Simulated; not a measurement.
# How much do the gradients of SiC with Ta replacing Si depend on the method?

Cell: a supercell of SiC (wurtzite type, P6_3mc) built from a COD entry, with the ions relaxed around the defect (PBE).

```cif
data_TaSi15C16
_symmetry_space_group_name_H-M 'P3m1'
_symmetry_Int_Tables_number 156
_cell_length_a 6.1520
_cell_length_b 6.1520
_cell_length_c 10.0960
_cell_angle_alpha 90.000
_cell_angle_beta 90.000
_cell_angle_gamma 120.000
loop_
_atom_site_label
_atom_site_type_symbol
_atom_site_symmetry_multiplicity
_atom_site_Wyckoff_symbol
_atom_site_fract_x
_atom_site_fract_y
_atom_site_fract_z
Ta Ta 1 a 0.0000 0.0000 0.0009
Si2 Si 1 a 0.0000 0.0000 0.5023
Si3 Si 3 d 0.9984 0.4992 0.0039
Si4 Si 3 d 0.9987 0.4993 0.5021
Si9 Si 3 d 0.1689 0.8311 0.2562
Si10 Si 3 d 0.1687 0.8313 0.7472
Si15 Si 1 c 0.6667 0.3333 0.2535
Si16 Si 1 c 0.6667 0.3333 0.7516
C17 C 1 a 0.0000 0.0000 0.2012
C18 C 1 a 0.0000 0.0000 0.6922
C19 C 3 d 0.0003 0.5002 0.1909
C20 C 3 d 0.9981 0.4990 0.6890
C25 C 3 d 0.1672 0.8328 0.4423
C26 C 3 d 0.1773 0.8227 0.9344
C31 C 1 c 0.6667 0.3333 0.4399
C32 C 1 c 0.6667 0.3333 0.9403
```

One atom of each set is listed.

First run. All values are calculated (DFT, PBE, plane waves and PAW, scalar-relativistic, 420 eV cutoff, Γ-centred 4×4×2 k-points, Fermi–Dirac smearing 0.01 eV, cell charge +1), not measured.

```
site  V_zz (10²¹ V/m²)     η
  Ta             0.056  0.00
 Si2              1.09  0.00
 Si3              1.51  0.25
 Si4              0.41  0.41
 Si9              1.24  0.54
Si10              2.15  0.35
Si15             -0.32  0.00
Si16              0.82  0.00
 C17             -1.61  0.00
 C18              0.32  0.00
 C20             0.088  0.25
 C25              0.30  0.01
 C26             -1.59  0.07
 C31              0.26  0.00
```

Second run. The same atoms and settings, except that the functional is r2SCAN and the cutoff is 500 eV.

Q: What does the second run give?

A: 

| site | V_zz | η | change of V_zz |
| --- | --- | --- | --- |
| Ta | -0.16 | 0.00 | -0.21 |
| Si2 | 1.13 | 0.00 | +0.04 |
| Si3 | 1.44 | 0.29 | -0.07 |
| Si4 | 0.44 | 0.39 | +0.03 |
| Si9 | 1.20 | 0.57 | -0.04 |
| Si10 | 2.17 | 0.34 | +0.02 |
| Si15 | -0.31 | 0.00 | +0.01 |
| Si16 | 0.86 | 0.00 | +0.04 |
| C17 | -1.57 | 0.00 | +0.04 |
| C18 | 0.33 | 0.00 | +0.01 |
| C20 | 0.087 | 0.28 | 0.00 |
| C25 | 0.30 | 0.02 | 0.00 |
| C26 | -1.55 | 0.08 | +0.04 |
| C31 | 0.25 | 0.00 | -0.01 |

The largest change of V_zz is on Ta, from 0.056 to -0.16. In per cent, |V_zz| changes by -5 to +5 on Si, -3 to -2 on C (all sites that start above 0.5). V_zz changes sign on Ta (same axis). The table leaves out 2 of the 16 sites, with |V_zz| up to 0.41; their tensors move by 0.01 at most along any direction. The statements above cover all sites.

The defect repeats with the cell of 32 atoms, so it feels its images: sites between two images don't show the values beside a lone defect, and zeros or small values of η there can come from the images' arrangement. C and Si carry a gradient in the pure host already, so the values there aren't the defect's effect alone. The relaxation keeps the site symmetry 3m of the start, so the impurity can move only along its axis; a start off the site could end lower. A uniform background compensates the cell's charge. Without spin–orbit coupling the gradients at and beside Ta can be off by some per cent, at some sites by more. With these PAW files V_zz is typically within 2 to 3 % of all-electron values, but misses above 10 % occur on Ta.
For the first run: The cell keeps the host's lattice, where the PBE pressure is 11 GPa (in a charged cell this depends on the convention for the mean potential).
For the second run: The cell keeps the host's lattice, where the r2SCAN pressure is 8 GPa (in a charged cell this depends on the convention for the mean potential).

Run times: of two timed runs behind this (inputs of 32 atoms), the shorter needed 83 s of wall time and the longer 98 s, on one thread of Arm Neoverse V1. Launch command: `dft run input.yaml --threads 1 --pin off --max-ram 3072MiB --backend cpu --events-out ev --progress --plain --runs-dir out`. The machines were shared, and the program was a development build.
